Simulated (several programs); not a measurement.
What each method gives for MgSe (F-43m)

A 2-atom cell of MgSe (F-43m) from a materials database, relaxed with r2SCAN in the unnamed code, was computed with several methods. The symmetry is F-43m (No. 216, cubic); a = 5.947 Å in the conventional setting, 26.29 Å³ an atom. Mg has 4 Se at 2.58 Å; Se has 4 Mg at 2.58 Å. The values are computed, spin-unpolarised, and not measurements.

```cif
data_structure
_symmetry_space_group_name_H-M 'F-43m'
_symmetry_Int_Tables_number 216
_cell_length_a 5.9471
_cell_length_b 5.9471
_cell_length_c 5.9471
_cell_angle_alpha 90.000
_cell_angle_beta 90.000
_cell_angle_gamma 90.000
_cell_volume 210.34
loop_
_atom_site_label
_atom_site_type_symbol
_atom_site_symmetry_multiplicity
_atom_site_Wyckoff_symbol
_atom_site_fract_x
_atom_site_fract_y
_atom_site_fract_z
_atom_site_occupancy
Mg1 Mg 4 a 0.00000 0.00000 0.00000 1
Se1 Se 4 d 0.25000 0.25000 0.75000 1
```

Gaps and times are for a single point on this cell; volume and bulk modulus come from each method's own relaxation or energy curve at fixed shape. Times are rough, from shared hosts (Arm Neoverse N1; Arm Neoverse V1), and each method has its own mesh and cell size. A dagger marks a closed or tiny gap in a crystal that DFT finds insulating: a failure of the method or a wrong SCF state. PM6 (MOPAC), PM7 (MOPAC), GFN1-xTB (tblite), GFN2-xTB (tblite) treat a cluster of cells at its zone centre, which samples few k points: where these miss a band edge, the gap comes out too large for that reason alone. Gaps from k meshes are read at a limited set of points (mesh, symmetry points, PBE's band edges), so each method's own least gap may be somewhat smaller. xTB and the PM methods were fitted mostly to molecules, and can miss a solid's gap by electronvolts. Minimal bases can be far off for gaps. Times of the plane-wave ladder aren't listed, since it ran on unlike processors and cards. GLLB-SC's gap includes the derivative discontinuity. G0W0 is at finite bands, cutoff and mesh. d marks a direct gap, i an indirect one (no mark: not told apart), a dash a value that wasn't computed or didn't pass its checks.

```json
{"method": "PBEsol", "kind": "semilocal", "gap (eV)": "–", "own volume (Å³/atom)": "26.16", "bulk modulus (GPa)": "–", "atoms computed": "2", "processor time": "–"}
{"method": "light PBE (260 eV and a coarse mesh)", "kind": "light plane-wave", "gap (eV)": "2.63 d", "own volume (Å³/atom)": "–", "bulk modulus (GPa)": "–", "atoms computed": "2", "processor time": "0.91 s"}
{"method": "PM6 (MOPAC)", "kind": "semi-empirical", "gap (eV)": "0.00†", "own volume (Å³/atom)": "–", "bulk modulus (GPa)": "–", "atoms computed": "cluster", "processor time": "–"}
{"method": "PM7 (MOPAC)", "kind": "semi-empirical", "gap (eV)": "0.00†", "own volume (Å³/atom)": "–", "bulk modulus (GPa)": "–", "atoms computed": "cluster", "processor time": "–"}
{"method": "GFN1-xTB (tblite)", "kind": "tight binding", "gap (eV)": "0.00†", "own volume (Å³/atom)": "25.17", "bulk modulus (GPa)": "43", "atoms computed": "cluster", "processor time": "–"}
{"method": "PBE", "kind": "semilocal", "gap (eV)": "2.65 d", "own volume (Å³/atom)": "26.94", "bulk modulus (GPa)": "45", "atoms computed": "2", "processor time": "–"}
{"method": "LDA", "kind": "semilocal", "gap (eV)": "2.38 d", "own volume (Å³/atom)": "25.30", "bulk modulus (GPa)": "–", "atoms computed": "2", "processor time": "–"}
{"method": "PBE/single zeta (GPAW)", "kind": "small basis", "gap (eV)": "2.44 d", "own volume (Å³/atom)": "–", "bulk modulus (GPa)": "–", "atoms computed": "2", "processor time": "–"}
{"method": "GFN2-xTB (tblite)", "kind": "tight binding", "gap (eV)": "2.51", "own volume (Å³/atom)": "26.42", "bulk modulus (GPa)": "33", "atoms computed": "cluster", "processor time": "–"}
{"method": "GLLB-SC (GPAW)", "kind": "model potential", "gap (eV)": "5.00", "own volume (Å³/atom)": "–", "bulk modulus (GPa)": "–", "atoms computed": "2", "processor time": "–"}
{"method": "r2SCAN", "kind": "semilocal", "gap (eV)": "3.33 d", "own volume (Å³/atom)": "26.29", "bulk modulus (GPa)": "50", "atoms computed": "2", "processor time": "–"}
{"method": "PBE/SZV (CP2K)", "kind": "small basis", "gap (eV)": "1.66 d", "own volume (Å³/atom)": "27.74", "bulk modulus (GPa)": "37", "atoms computed": "2", "processor time": "–"}
{"method": "PBE/DZVP (CP2K)", "kind": "small basis", "gap (eV)": "2.50 d", "own volume (Å³/atom)": "27.68", "bulk modulus (GPa)": "43", "atoms computed": "2", "processor time": "–"}
{"method": "PBE+SOC", "kind": "semilocal", "gap (eV)": "2.52 d", "own volume (Å³/atom)": "–", "bulk modulus (GPa)": "–", "atoms computed": "2", "processor time": "–"}
{"method": "G0W0@LDA (140 eV screening cutoff)", "kind": "many-body", "gap (eV)": "3.94", "own volume (Å³/atom)": "–", "bulk modulus (GPa)": "–", "atoms computed": "2", "processor time": "–"}
{"method": "LC-ωPBE", "kind": "hybrid", "gap (eV)": "8.28 d", "own volume (Å³/atom)": "–", "bulk modulus (GPa)": "–", "atoms computed": "2", "processor time": "–"}
{"method": "G0W0@HSE06 (140 eV screening cutoff)", "kind": "many-body", "gap (eV)": "4.60", "own volume (Å³/atom)": "–", "bulk modulus (GPa)": "–", "atoms computed": "2", "processor time": "–"}
{"method": "PBE0", "kind": "hybrid", "gap (eV)": "4.27 d", "own volume (Å³/atom)": "–", "bulk modulus (GPa)": "–", "atoms computed": "2", "processor time": "–"}
{"method": "HSE06", "kind": "hybrid", "gap (eV)": "3.62 d", "own volume (Å³/atom)": "26.43", "bulk modulus (GPa)": "–", "atoms computed": "2", "processor time": "–"}
{"method": "DDH-PBE0", "kind": "hybrid", "gap (eV)": "4.03 d", "own volume (Å³/atom)": "–", "bulk modulus (GPa)": "–", "atoms computed": "2", "processor time": "–"}
{"method": "r2SCANh", "kind": "hybrid", "gap (eV)": "3.86 d", "own volume (Å³/atom)": "–", "bulk modulus (GPa)": "–", "atoms computed": "2", "processor time": "–"}
{"method": "HSE06+SOC", "kind": "hybrid", "gap (eV)": "3.49 d", "own volume (Å³/atom)": "–", "bulk modulus (GPa)": "–", "atoms computed": "2", "processor time": "–"}
{"method": "G0W0@r2SCAN (210 eV screening cutoff)", "kind": "many-body", "gap (eV)": "4.49", "own volume (Å³/atom)": "–", "bulk modulus (GPa)": "–", "atoms computed": "2", "processor time": "–"}
{"method": "G0W0@PBE (220 eV screening cutoff)", "kind": "many-body", "gap (eV)": "4.14", "own volume (Å³/atom)": "–", "bulk modulus (GPa)": "–", "atoms computed": "2", "processor time": "–"}
```

Against HSE06 (3.62 eV) and with closed or daggered gaps left aside, the nearest gap at the points sampled is that of HSE06+SOC (-0.13 eV) and the farthest that of LC-ωPBE (+4.66 eV). HSE06 is only a yardstick of convenience, and nearness to it can be luck.

Volumes against r2SCAN's: PBEsol -0.5 %, GFN1-xTB (tblite) -4.3 %, PBE +2.4 %, LDA -3.8 %, GFN2-xTB (tblite) +0.5 %, PBE/SZV (CP2K) +5.5 %, PBE/DZVP (CP2K) +5.3 %, HSE06 +0.5 %.

Only the rows marked +SOC include spin-orbit coupling.
